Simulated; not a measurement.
Set up this calculation, as the native input.

| Item | Value |
| --- | --- |
| Task | single point |
| Functional | PBE |
| Potentials or basis | built-in PAW |
| Cutoff | 420 eV (not typed: the program's choice for these potentials) |
| k mesh | 7 × 7 × 7 |
| Occupations | gaussian, width 0.024 eV |
| Spin | no spin polarisation |

Crystal: WO3.

```
W O
1.0
     3.80620    0.00000    0.00000
     0.00000    3.80620    0.00000
     0.00000    0.00000    3.80620
W O
1 3
Cartesian
  0.0000 0.0000 0.0000
  1.9031 0.0000 0.0000
  0.0000 1.9031 0.0000
  0.0000 0.0000 1.9031
```

The cell comes from a database or a generator and needn't be the stable form of this composition.

One way to write it, as run:

input.yaml

```yaml
crystal:
  lattice:
    - [3.80620475, 0.0, 0.0]
    - [0.0, 3.80620475, 0.0]
    - [0.0, 0.0, 3.80620475]
  atoms:
    - { symbol: W, position: [0.0, 0.0, 0.0] }
    - { symbol: O, position: [0.5, 0.0, 0.0] }
    - { symbol: O, position: [0.0, 0.5, 0.0] }
    - { symbol: O, position: [0.0, 0.0, 0.5] }
hamiltonian:
  xc: pbe
  pseudopotentials: { kind: paw }
kpoints:
  mp_grid: { grid: [7, 7, 7] }
scf:
  occupations: { method: gaussian, width: 0.024 }
output:
  forces: true
  stress: true
  eigenvalues: true
```

Potentials or basis: built-in PAW.

Command:

```sh
$ dft run input.yaml --threads 2 --pin off --max-ram 5632MiB --backend cpu --events-out ev --progress --plain --runs-dir out
```

Results of the run:

| Property | Result |
| --- | --- |
| Pressure | 3.8 GPa |
| Band gap on the k mesh | 0.71 eV, indirect (least direct gap 1.68 eV) |

Caveat: odd divisions of the mesh miss points on the zone boundary, where band edges often lie, so the gap on the mesh can be too wide; the pressure holds a Pulay correction of +0.6 GPa for the finite cutoff; spin-orbit coupling is left out, which moves the levels of the heavy elements.

Wall time 1.8 s on 2 threads of Intel(R) Xeon(R) Processor @ 2.50GHz (Skylake/Cascade Lake), with other jobs on the host, peak memory 0.33 GiB.
